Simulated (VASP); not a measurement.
# GaAs (P6_3mc) in VASP: further runs, part 2 of 2

VASP 6.6.1.

### Step 3. Relaxation of cell and atoms, PBE

This run uses another cell than the first one, of 23.74 Å³/atom, 1.044 times its volume.

INCAR

```
SYSTEM = GaAs
  PREC = Accurate
  ENCUT = 600
  EDIFF = 1E-7
  ISMEAR = 0
  SIGMA = 0.03
  LREAL = .False.
  LASPH = .True.
  NELM = 80
  ALGO = Normal
  ISIF = 3
  LWAVE = .False.
  LCHARG = .False.
  GGA = PE
  IBRION = 2
  NSW = 90
  EDIFFG = -0.005
  KPAR = 2
```

KPOINTS

```
Automatic mesh
0
Gamma
  12 12 5
  0 0 0
```

POSCAR

```
GaAs                                    
1.0
    4.0515105568      0.0000000000      0.0000000000
   -2.0257552784      3.5087110659      0.0000000000
    0.0000000000     -0.0000000000      6.6807883031
  Ga              As            
     2     2
Direct
     0.3333333300000021    0.6666666699999979    0.9999853784132466
     0.6666666699999979    0.3333333300000021    0.4999853784132468
     0.3333333300000021    0.6666666699999979    0.3740146215867555
     0.6666666699999979    0.3333333300000021    0.8740146215867556
```

Potentials or basis: VASP PAW PBE potentials, release 64 (Ga_d, As).

Command:

```sh
> cat potpaw_PBE.64/Ga_d/POTCAR potpaw_PBE.64/As/POTCAR > POTCAR
> mpirun -np 2 vasp_std > vasp.out
```

OUTCAR:

```text
SYSTEM = GaAs
   PREC = Accurate
   ENCUT = 600
   EDIFF = 1E-7
   ISMEAR = 0
   LREAL = .False.
   LASPH = .True.
   NELM = 80
   ISIF = 3
   GGA = PE
   IBRION = 2
   NSW = 90
   EDIFFG = -0.005

 ion  position               nearest neighbor table
   1  0.333  0.667  1.000-   4 2.49   4 2.49   4 2.49   3 2.50
   2  0.667  0.333  0.500-   3 2.49   3 2.49   3 2.49   4 2.50
   3  0.333  0.667  0.374-   2 2.49   2 2.49   2 2.49   1 2.50
   4  0.667  0.333  0.874-   1 2.49   1 2.49   1 2.49   2 2.50

  LATTYP: Found a hexagonal cell.
 ALAT       =     4.0515105568
 C/A-ratio  =     1.6489623338

  Lattice vectors:

 A1 = (   4.0515105568,   0.0000000000,   0.0000000000)
 A2 = (  -2.0257552784,   3.5087110659,   0.0000000000)
 A3 = (   0.0000000000,   0.0000000000,   6.6807883031)

Analysis of symmetry for initial positions (statically):
=====================================================================
 Subroutine PRICEL returns:
 Original cell was already a primitive cell.

 Routine SETGRP: Setting up the symmetry group for a
[... 181 lines left out ...]
  Direction    XX          YY          ZZ          XY          YZ          ZX
  --------------------------------------------------------------------------------------
  -------------------------------------------------------------------------------------
  Total        0.0348963      0.0348963      0.0144186      0.0000000      0.0000000      0.0000000
  in kB        0.5887047      0.5887047      0.2432430      0.0000000      0.0000000      0.0000000
  external PRESSURE =       0.4735508 kB  Pullay stress =       0.0000000 kB
[... 63 lines left out ...]
--------------------------------------- Ionic step        3  -------------------------------------------

 number of electron      35.9999996 magnetization

 Free energy of the ion-electron system (eV)
  ---------------------------------------------------
  ext. energy  EPLUGINS =         0.00000000
  ---------------------------------------------------
  free energy    TOTEN  =       -16.50459958 eV

  energy without entropy =      -16.50459950  energy(sigma->0) =      -16.50459954

 E-fermi :   3.6405     XC(G=0):  -9.3574

 val. band max:        3.5610173060   @ k =   0.0000   0.0000   0.0000
 cond. band min:       3.7162363757   @ k =   0.0000   0.0000   0.0000
 fundamental gap:      0.1552190697
 Fermi energy:         3.6405109315

 k-point     1 :       0.0000    0.0000    0.0000
  band No.  band energies     occupation
      1     -11.3233      2.00000
      2     -11.2596      2.00000
      3     -11.2570      2.00000
      4     -11.2570      2.00000
      5     -11.2465      2.00000
      6     -11.2465      2.00000
[... 589 lines left out ...]
     21       7.1625      0.00000
     22       8.4572      0.00000

 [... further k-points ...]

------------------------ aborting loop because EDIFF is reached ----------------------------------------

  FORCE on cell =-STRESS in cart. coord.  units (eV):
  Direction    XX          YY          ZZ          XY          YZ          ZX
  --------------------------------------------------------------------------------------
  -------------------------------------------------------------------------------------
  Total        0.0187916      0.0187916      0.0098877      0.0000000      0.0000000      0.0000000
  in kB        0.3168045      0.3168045      0.1666943      0.0000000      0.0000000      0.0000000
  external PRESSURE =       0.2667678 kB  Pullay stress =       0.0000000 kB
[... 19 lines left out ...]
  FREE ENERGIE OF THE ION-ELECTRON SYSTEM (eV)
  ---------------------------------------------------
  free  energy   TOTEN  =       -16.5045995781 eV

  energy  without entropy=      -16.5045994959  energy(sigma->0) =      -16.50459954

 reached required accuracy - stopping structural energy minimisation
```

OSZICAR:

```text
N       E                     dE             d eps       ncg     rms          rms(c)
DAV:   1     0.251579244626E+03    0.25158E+03   -0.18860E+04  2508   0.248E+03
DAV:   2     0.119983065028E+02   -0.23958E+03   -0.23485E+03  2708   0.505E+02
[... 20 lines left out ...]
   2 F= -.16504598E+02 E0= -.16504598E+02  d E =-.787655E-05
       N       E                     dE             d eps       ncg     rms          rms(c)
DAV:   1    -0.165046345760E+02   -0.36719E-04   -0.53538E-04  3144   0.371E-01    0.350E-02
DAV:   2    -0.165046071899E+02    0.27386E-04   -0.70930E-05  3192   0.151E-01    0.165E-02
DAV:   3    -0.165045998802E+02    0.73096E-05   -0.12565E-05  3348   0.547E-02    0.318E-03
DAV:   4    -0.165045995610E+02    0.31926E-06   -0.21537E-06  2960   0.187E-02    0.996E-04
DAV:   5    -0.165045995781E+02   -0.17106E-07   -0.11663E-07  1654   0.476E-03
   3 F= -.16504600E+02 E0= -.16504600E+02  d E =-.966788E-05
```

Run time: 1.8 min. Hardware: 2 MPI ranks of Intel Xeon Platinum 8488C (Sapphire Rapids), shared host; peak memory 0.31 GiB.

What came out:

```
Free energy                            : -16.5046 eV
Relaxed volume                         : 23.76 Å³/atom
Relaxed cell                           : a = 4.053 Å, b = 4.053 Å, c = 6.682 Å, α = 90.00°, β = 90.00°, γ = 120.00°
Space group after relaxing (to 0.05 Å) : P6_3mc (No. 186)
Energy gained by relaxing              : 0.0 meV/atom
Ionic steps                            : 3
Pressure after relaxing                : 0.0 GPa
Band gap on the k mesh                 : 0.16 eV, direct
```

Forces on the atoms (eV/Å):
```
Ga   0.000  0.000 -0.002
Ga   0.000  0.000 -0.002
As   0.000  0.000  0.002
As   0.000  0.000  0.002
```

Final structure:
```
Ga As
1.0
     4.05264    0.00000    0.00000
    -2.02632    3.50969    0.00000
     0.00000    0.00000    6.68156
Ga As
2 2
Direct
  0.33333 0.66667 0.99998
  0.66667 0.33333 0.49998
  0.33333 0.66667 0.37402
  0.66667 0.33333 0.87402
```

Levels at points of the mesh, in eV from the valence-band top:
```
           k point  band 16  band 17  band 18  band 19  band 20  band 21
(0.00, 0.00, 0.00)    -0.18     0.00     0.00     0.16     0.61     3.48
(0.50, 0.00, 0.00)    -2.57    -2.26    -1.15     1.36     2.16     3.78
```

### Step 4. Relaxation of cell and atoms, PBEsol

INCAR

```
  PREC = Accurate
  ENCUT = 600
  EDIFF = 1E-6
  ISMEAR = 0
  SIGMA = 0.03
  LREAL = F
  LASPH = T
  NELM = 80
  ALGO = Normal
  ISIF = 3
  LWAVE = F
  LCHARG = F
  GGA = PS
  IBRION = 2
  NSW = 90
  EDIFFG = -0.01
  KPAR = 2
```

KPOINTS

```
regular mesh
0
Gamma
  12 12 5
```

POSCAR

```
GaAs
1.0
    3.9935904432      0.0000000000      0.0000000000
   -1.9967952216      3.4585507761      0.0000000000
    0.0000000000      0.0000000000      6.5861091900
Ga As
2 2
Direct
    0.3333333300      0.6666666700      0.9999841000
    0.6666666700      0.3333333300      0.4999841000
    0.3333333300      0.6666666700      0.3740159000
    0.6666666700      0.3333333300      0.8740159000
```

Potentials or basis: VASP PAW PBE potentials, release 64 (Ga_d, As).

Command:

```sh
> cat potpaw_PBE.64/Ga_d/POTCAR potpaw_PBE.64/As/POTCAR > POTCAR
> mpirun -np 2 vasp_std > vasp.out
```

OUTCAR:

```text
PREC = Accurate
   ENCUT = 600
   EDIFF = 1E-6
   ISMEAR = 0
   LREAL = F
   LASPH = T
   NELM = 80
   ISIF = 3
   GGA = PS
   IBRION = 2
   NSW = 90
   EDIFFG = -0.01

 ion  position               nearest neighbor table
   1  0.333  0.667  1.000-   4 2.45   4 2.45   4 2.45   3 2.46
   2  0.667  0.333  0.500-   3 2.45   3 2.45   3 2.45   4 2.46
   3  0.333  0.667  0.374-   2 2.45   2 2.45   2 2.45   1 2.46
   4  0.667  0.333  0.874-   1 2.45   1 2.45   1 2.45   2 2.46

  LATTYP: Found a hexagonal cell.
 ALAT       =     3.9935904432
 C/A-ratio  =     1.6491699096

  Lattice vectors:

 A1 = (   3.9935904432,   0.0000000000,   0.0000000000)
 A2 = (  -1.9967952216,   3.4585507761,   0.0000000000)
[... 303 lines left out ...]
  ext. energy  EPLUGINS =         0.00000000
  ---------------------------------------------------
  free energy    TOTEN  =       -18.14116436 eV

  energy without entropy =      -18.14116436  energy(sigma->0) =      -18.14116436

 E-fermi :   4.0181     XC(G=0):  -9.7494

 val. band max:        3.8663089058   @ k =   0.0000   0.0000   0.0000
 cond. band min:       4.2976851469   @ k =   0.0000   0.0000   0.0000
 fundamental gap:      0.4313762411
 Fermi energy:         4.0180951520

 k-point     1 :       0.0000    0.0000    0.0000
  band No.  band energies     occupation
      1     -11.0856      2.00000
      2     -11.0057      2.00000
      3     -11.0026      2.00000
      4     -11.0026      2.00000
      5     -10.9901      2.00000
      6     -10.9901      2.00000
[... 589 lines left out ...]
     21       7.4033      0.00000
     22       8.7675      0.00000

 [... further k-points ...]

------------------------ aborting loop because EDIFF is reached ----------------------------------------

  FORCE on cell =-STRESS in cart. coord.  units (eV):
  Direction    XX          YY          ZZ          XY          YZ          ZX
  --------------------------------------------------------------------------------------
  -------------------------------------------------------------------------------------
  Total        0.0335216      0.0335216      0.0391323      0.0000000     -0.0000000      0.0000000
  in kB        0.5920614      0.5920614      0.6911584      0.0000000     -0.0000000      0.0000000
  external PRESSURE =       0.6250937 kB  Pullay stress =       0.0000000 kB
[... 19 lines left out ...]
  FREE ENERGIE OF THE ION-ELECTRON SYSTEM (eV)
  ---------------------------------------------------
  free  energy   TOTEN  =       -18.1411643571 eV

  energy  without entropy=      -18.1411643571  energy(sigma->0) =      -18.14116436

 reached required accuracy - stopping structural energy minimisation
```

Wall time 63 s (2 MPI ranks of Intel Xeon 6975P-C (Granite Rapids), shared host); peak memory 0.31 GiB.

Results:

| Property | Result |
| --- | --- |
| Free energy | -18.1412 eV |
| Relaxed volume | 22.68 Å³/atom |
| Relaxed cell | a = 3.990 Å, b = 3.990 Å, c = 6.578 Å, α = 90.00°, β = 90.00°, γ = 120.00° |
| Space group after relaxing (to 0.05 Å) | P6_3mc (No. 186) |
| Energy gained by relaxing | 0.0 meV/atom |
| Ionic steps | 4 |
| Pressure after relaxing | 0.1 GPa |
| Band gap on the k mesh | 0.43 eV, direct |

The path:
```
step  energy change (eV)  largest force (eV/Å)  pressure (GPa)  volume (Å³)
   1              0.0000                0.0060           -0.17        90.97
   2             -0.0001                0.0022            0.13        90.64
   3             -0.0001                0.0021           -0.08        90.75
   4             -0.0001                0.0007            0.06        90.71
```

Final structure:
```
Ga As
1.0
     3.99032    0.00000    0.00000
    -1.99516    3.45572    0.00000
     0.00000    0.00000    6.57843
Ga As
2 2
Direct
  0.33333 0.66667 0.00002
  0.66667 0.33333 0.50002
  0.33333 0.66667 0.37398
  0.66667 0.33333 0.87398
```

Caveat: the PAW data sets were made with another functional, which shifts forces and pressure a little; an odd mesh through Γ misses points on the zone boundary, where band edges often lie.
